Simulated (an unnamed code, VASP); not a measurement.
## Cross-check of InAs between VASP and the unnamed code

One calculation is typed for both programs; each brings its own data sets. How far apart do they land? The structure shown is the end of the unnamed-code relaxation below.

Main program and level: unnamed code; plane waves, with VASP 6.6.1 beside it; r2SCAN.

## 1. The structure

It takes space group I-4m2 (No. 119, tetragonal). Conventional cell: a = 4.383 Å, b = 4.383 Å, c = 5.864 Å, α = 90.00°, β = 90.00°, γ = 90.00°. As has 4 In at 2.64 Å nearest. Nearest to In lie 4 As at 2.64 Å. Farther neighbours are not listed.

## 2. The unnamed code: relaxation, r2SCAN

The unnamed code runs on its PAW soft_1 files.

This run makes the geometry at which the two programs are then compared.

Contents of input.yaml:

```yaml
crystal:
  lattice:
    - [0.0, 3.0877882031, 2.9320391948]
    - [3.0877882031, 0.0, 2.9320391948]
    - [3.0877882031, 3.0877882031, 0.0]
  atoms:
    - { symbol: As, position: [0.7499958452, 0.7499958452, 0.7499900559] }
    - { symbol: In, position: [4.1548e-06, 4.1548e-06, 9.9441e-06] }
  conventional_axes: [[-1, 1, 1], [1, -1, 1], [1, 1, -1]]
kpoints:
  mp_grid: { grid: [12, 12, 12], shift: [0.5, 0.5, 0.5] }
hamiltonian:
  xc: r2scan
  pseudopotentials: { kind: paw, paw: { folder: soft_1 } }
scf:
  occupations: { method: gaussian, width: 0.01 }
output:
  forces: true
  stress: true
  eigenvalues: true
relax:
  adjacent_minimum: "off"
  f_tol: 0.001
  max_steps: 60
  cell: { stress_tol: 0.01, fix: [c, angles] }
```

On the command line:

```sh
> dft run input.yaml --threads 4 --pin off --max-ram 10240MiB --backend cpu --events-out ev --progress --plain --runs-dir out
```

Numbers of over 12 decimals in the logs are rounded to 6 here.

The log of the run:

```text
Engine: dft, x86_64-unknown-linux-gnu
Pseudopotentials: kind: paw
Pseudopotential: As, paw, valence charge 15, recommended cutoff 500 eV (meta_gga), soft_1/As.paw
Pseudopotential: In, paw, valence charge 13, recommended cutoff 500 eV (meta_gga), soft_1/In.paw
Functional definition: r2SCAN
  parameter k0 = 0.174
  parameter k1 = 0.065
  parameter a1 = 4.9479
  exchange = r2scan_x(k0 = k0, k1 = k1, a1 = a1)
  correlation = r2scan_c
Crystal: 2 atoms, lattice volume = 55.911 Å³
Basis set: ecut = 500 eV, 1411 PW (Γ), exchange–correlation on 128×128×128 points (64 copies of the dense FFT grid, shifted against one another)
Bands: 18, of which v1, the nominal top of the filled ones, is band 14 counted from 1 (13 counted from 0)
Symmetry: 2 space group operations
Space group: Cm (ITA 8), of the structure as read, at distance tolerance 3.8e-5 Å
k-points: 468 of 1728 (time reversal used)
Non-local potential: As, projectors of the file, l = 0: 2, l = 1: 2, l = 2: 3, l = 3: 1
Non-local potential: In, projectors of the file, l = 0: 2, l = 1: 2, l = 2: 2, l = 3: 1
PAW form: soft (Blöchl's): semilocal exchange-correlation on the pseudo side does not see the compensation charge
PAW frozen core: As, regenerated for the run's functional (the file was generated under x = pbe(κ = 0.804, μ = 0.219515), c = pbe(β = 0.066725))
PAW frozen core: In, regenerated for the run's functional (the file was generated under x = pbe(κ = 0.804, μ = 0.219515), c = pbe(β = 0.066725))
PAW one-centre angular grid: As, 590 points (default); XC on 160 Gauss nodes
PAW one-centre angular grid: In, 590 points (default); XC on 160 Gauss nodes
Initial density: superposition of atomic densities (chi_scale 0.1, normalization cell, long waves kept (reshape's long-wave potential 0.00 eV rms))
Initial wavefunctions: pseudopotential atomic-orbital guess
Functional: x = r2scan, c = r2scan; τ floored in thin density (d = 2e-4 eV/Å³)
iter 1 solved again at ethr=1.67e-3 eV; its pass at ethr=3.10e-3 eV (dr2=4.66e-1 eV) is discarded
SCF iter   1: F=—  HF=-10477.225100 eV  |F-HF|=—  |Δ(HF+E_count)|=         —  Δρ=3.23e-2  dr2=4.70e-1  dr2_τ=1.14e-2  ethr=1.67e-3  ⟨swp⟩=1.0  Hψ=54687  notcnv=0
preconditioner: auto → none  [insulator: Δε(μ)=0.541 eV  Ē_g=15.522 eV  σ=0.010 eV  W_gap=1.00  n_scr=14 (ndim 8)  ℏωp=21.1 eV  f_vac=0.009  D(μ)=0.00/eV (n_scr^D=0)  ε∞_Penn≈2.8]
SCF iter   2: F=—  HF=-10477.228935 eV  |F-HF|=—  |Δ(HF+E_count)|=   3.83e-3  Δρ=1.51e-2  dr2=8.56e-2  dr2_τ=1.08e-3  ethr=1.67e-3  ⟨swp⟩=2.1  Hψ=11252  notcnv=0
SCF iter   3: F=—  HF=-10477.238140 eV  |F-HF|=—  |Δ(HF+E_count)|=   9.21e-3  Δρ=2.58e-3  dr2=6.15e-3  dr2_τ=1.59e-4  ethr=3.06e-4  ⟨swp⟩=2.2  Hψ=17127  notcnv=0
SCF iter   4: F=—  HF=-10477.235376 eV  |F-HF|=—  |Δ(HF+E_count)|=   2.76e-3  Δρ=7.66e-4  dr2=2.02e-4  dr2_τ=6.24e-6  ethr=2.20e-5  ⟨swp⟩=3.0  Hψ=18685  notcnv=0
SCF iter   5: F=—  HF=-10477.235397 eV  |F-HF|=—  |Δ(HF+E_count)|=   2.14e-5  Δρ=2.34e-4  dr2=1.01e-5  dr2_τ=3.90e-7  ethr=7.23e-7  ⟨swp⟩=2.0  Hψ=14508  notcnv=0
SCF iter   6: F=—  HF=-10477.235404 eV  |F-HF|=—  |Δ(HF+E_count)|=   6.88e-6  Δρ=6.41e-5  dr2=9.96e-7  dr2_τ=3.03e-8  ethr=3.62e-8  ⟨swp⟩=2.9  Hψ=14913  notcnv=0
SCF iter   7: F=-10477.235405 eV  HF=-10477.235405 eV  |F-HF|=2.12e-9  |Δ(HF+E_count)|=   3.68e-7  Δρ=3.45e-6  dr2=8.67e-9  dr2_τ=1.20e-10  ethr=3.57e-10  ⟨swp⟩=6.4  Hψ=40208  notcnv=0
SCF 1 converged in 7 iterations: F = -10477.235405 eV  dr2 = 8.67e-9
  greatest PAW one-centre occupation: 0.999 electrons in one spin orbital (limit 2), on the As atom at site 0 (counted from 0), in its partial waves of l = 2
relax step   1: F+E_penalty+E_count = -10477.23540470 eV  Δ(F+E_penalty+E_count) = +0.000e0 eV  max|allowed force component| = 6.708e-5 eV/Å  Δτ_max = 0.0000 Å  P = +1.085 GPa  Ω = 55.911 Å³  fix = [c, alpha, beta, gamma]  reactions: c +2.233 GPa; alpha +0.004, beta +0.004, gamma +0.002 GPa/rad  (7 SCF iters, dr2 threshold 1.00e-7 eV, accepted)
[...]
relax step   2: F+E_penalty+E_count = -10477.23597182 eV  Δ(F+E_penalty+E_count) = -5.671e-4 eV  max|allowed force component| = 8.543e-5 eV/Å  Δτ_max = 0.0000 Å  P = +0.473 GPa  Ω = 56.463 Å³  energy of the carried Pulay correction = -3.755e-5 eV  fix = [c, alpha, beta, gamma]  reactions: c +1.728 GPa; alpha +0.003, beta +0.003, gamma +0.002 GPa/rad  (5 SCF iters, dr2 threshold 2.00e-7 eV, accepted)
[...]
relax step   3: F+E_penalty+E_count = -10477.23604392 eV  Δ(F+E_penalty+E_count) = -7.210e-5 eV  max|allowed force component| = 1.115e-6 eV/Å  Δτ_max = 0.0000 Å  P = +0.613 GPa  Ω = 56.334 Å³  energy of the carried Pulay correction = -2.880e-5 eV  fix = [c, alpha, beta, gamma]  reactions: c +1.843 GPa; alpha +0.004, beta +0.004, gamma +0.002 GPa/rad  (4 SCF iters, dr2 threshold 6.02e-8 eV, accepted)
[...]
relax step   4: F+E_penalty+E_count = -10477.23607337 eV  Δ(F+E_penalty+E_count) = -2.945e-5 eV  max|allowed force component| = 1.215e-6 eV/Å  Δτ_max = 0.0000 Å  P = +0.614 GPa  Ω = 56.334 Å³  fix = [c, alpha, beta, gamma]  reactions: c +1.844 GPa; alpha +0.004, beta +0.004, gamma +0.002 GPa/rad  stress off target by 1.39e-3 GPa on what of the cell is left free  SCF on the basis re-selected at this cell (its energy is not comparable with the rows above)  (6 SCF iters)
basis re-selected at this cell: Δ(F+E_penalty+E_count) = -2.945e-5 eV, ΔP = +0.000 GPa vs the last step (what re-selecting the basis moved, of the pressure what is left beyond the Pulay correction that the steps carried, after the strain that the cell walked since its last selection, with what the two solves' SCF thresholds leave and, on support functions, any second-order correction that the steps lacked; it is no m [...]
SCF converged after 6 iterations
Free energy (F): -10477.236073 eV
Harris-Foulkes:  -10477.236073 eV  (|F-HF|=3.64e-12)
Internal energy: -10477.236073 eV  (E = F + TS)
E sigma→0 (E₀):  -10477.236073 eV
Fermi energy:    7.531206 eV
--- Per-component energies (eV) ---
  E_band       = -341.267203
  E_kinetic    = 316.107892
  E_local      = -3502.704936  (includes V_loc(G=0)·N_el)
  E_nonlocal   = -65.670743
  E_hartree    = 1742.445453
  E_xc         = -197.478025
  E_vxc        = -172.668470  (∫ρ·V_xc dr)
  E_paw        = -6260.919710  (= ΣΔE_a)
  E_vpaw       = -411.860602  (= ΣTr[D̂ρ^β])
  E_aug_tail   = -0.000050  (compensation charges beyond the density's cutoff)
  E_vtau       = 10.638827  (kinetic-family band-sum trace: ∫τ·v_τ [+ j·A + Jᵃ·Aᵃ] dr)
  E_ewald      = -2508.524109
  E_core_change = -0.491845  (= ΣΔE_core)
  E_smearing   = -0.000000  (= −TS)
  E_closure    = -0.000000  (closes the sum)
  Σ components = -10477.236073   (vs F -10477.236073, Δ=0.00e0)
--- Forces (eV/Å), atoms counted from 1 ---
  atom   1  As     0.00000121     0.00000121    -0.00000079
  atom   2  In    -0.00000122    -0.00000122     0.00000079
  max |Σ_I F_I| component: 1.61e-9 eV/Å
--- Stress (GPa, compression-positive) ---
       -0.001386      -0.001749      -0.003502
       -0.001749      -0.001386      -0.003502
       -0.003502      -0.003502       1.843589
  P = ⅓ Tr σ = 0.6136 GPa (6.136 kbar)
--- Band table (eV; the first three rows and the last of 468) ---
  k-point 0: bands = [... 10 lower, -4.9498, 6.6476, 7.0825, 7.2572, 7.8052, 11.4042, 11.5566, 11.5578]
  k-point 1: bands = [... 10 lower, -4.8553, 5.7100, 7.0232, 7.0638, 8.4580, 11.4965, 11.6394, 11.7893]
  k-point 2: bands = [... 10 lower, -4.6247, 4.5096, 6.7641, 6.8044, 8.8668, 11.8651, 11.8873, 12.2170]
  k-point 467: bands = [... 10 lower, -3.4507, 1.4624, 5.5861, 6.2501, 8.9561, 11.9644, 12.5781, 14.6573]
--- Relaxed structure (3 steps of the walk, 3 accepted, 1 SCFs on fresh bases) ---
  F+E_penalty+E_count = -10477.23607337 eV   max|allowed force component| = 1.215e-6 eV/Å   (the final SCF, on the basis selected at the relaxed cell)
  cell:  # Å, volume = 56.3336 Å³
    - [0, 3.099446, 2.9320391948]
    - [3.099446, 0, 2.9320391948]
    - [3.099446, 3.099446, 0]
  atoms:
    - { symbol: As, position: [0.749997, 0.749997, 0.749989] }
    - { symbol: In, position: [3.4210379062004e-6, 3.4210379062004e-6, 1.0609327075496488e-5] }
```

Wall time 31 s (4 threads of AMD EPYC 9B45 (Zen 5), shared host); peak memory 1.1 GiB.

(Part 1 of 3 ends here.)

[Lines on the potential files, build, host, timing and source positions are cut from VASP's logs without a mark.]

[Logs are printed without paths, hosts, clocks, repeated set-up lines and the standing remarks that a program may print on its own settings, such as how far it seeks lower states.]

[Hosts, paths, dates, database ids (printed as entryN), source tags and the programs' standing remarks are cut or masked in the printed files.]

[VASP runs that did not converge can be left out without a line of their own.]
